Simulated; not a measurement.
HfNi2 (Fd-3m): electronic heat capacity and spin susceptibility from the density of states

All numbers below come from DFT r2SCAN, scalar-relativistic, plane waves, PAW.

Settings: cutoff 500 eV, Γ-centred mesh 10×10×10 on the computed 6-atom cell, Gaussian smearing of 0.10 eV; no spin polarisation.

Relaxed cell: Fd-3m, a = 6.865 Å, b = 6.865 Å, c = 6.865 Å, α = 90.00°, β = 90.00°, γ = 90.00°, 6 atoms in the primitive cell. Whether it is the stable form of this composition wasn't checked.

The density of states at the Fermi level is 3.446 states/eV in the cell of 6 atoms (2 formula units; both spins, tetrahedra on a 15×15×15 mesh).

**Question.** What Sommerfeld coefficient and Pauli susceptibility does this give?

**Answer.** Per formula unit N(E_F) = 1.723 states/eV. γ = (π²/3) k_B² N(E_F) N_A = 2.357 mJ/(mol K²) per state/eV, so γ = 4.1 mJ/(mol K²), a mole of formula units. χ_P = μ_B² N(E_F) N_A = 3.23×10⁻⁵ emu/mol per state/eV gives 5.6×10⁻⁵ emu/mol. This is the bare band result: a measured γ of the same phase is as a rule larger by a factor 1 + λ from phonons and spin fluctuations, the spin part of χ is larger by the Stoner factor, and a measured χ also holds orbital and core terms. N(E_F) at one energy is sensitive to the mesh where the density of states has sharp peaks.

Spin-orbit coupling is left out, which matters for the bands of heavy elements.

A ferromagnetic start lost its moments in a first run, so spin was left out; other magnetic orders weren't tried.

A run of the r2SCAN single point behind this (6 atoms in its input) took 2.7 min (wall time) on one thread of Arm Neoverse V2, with a peak memory of 0.9 GiB. Launch command: `dft run input.yaml --threads 1 --pin off --max-ram 2560MiB --backend cpu --events-out ev --progress --plain --runs-dir out`. The host was shared with other jobs. The program was a development build.
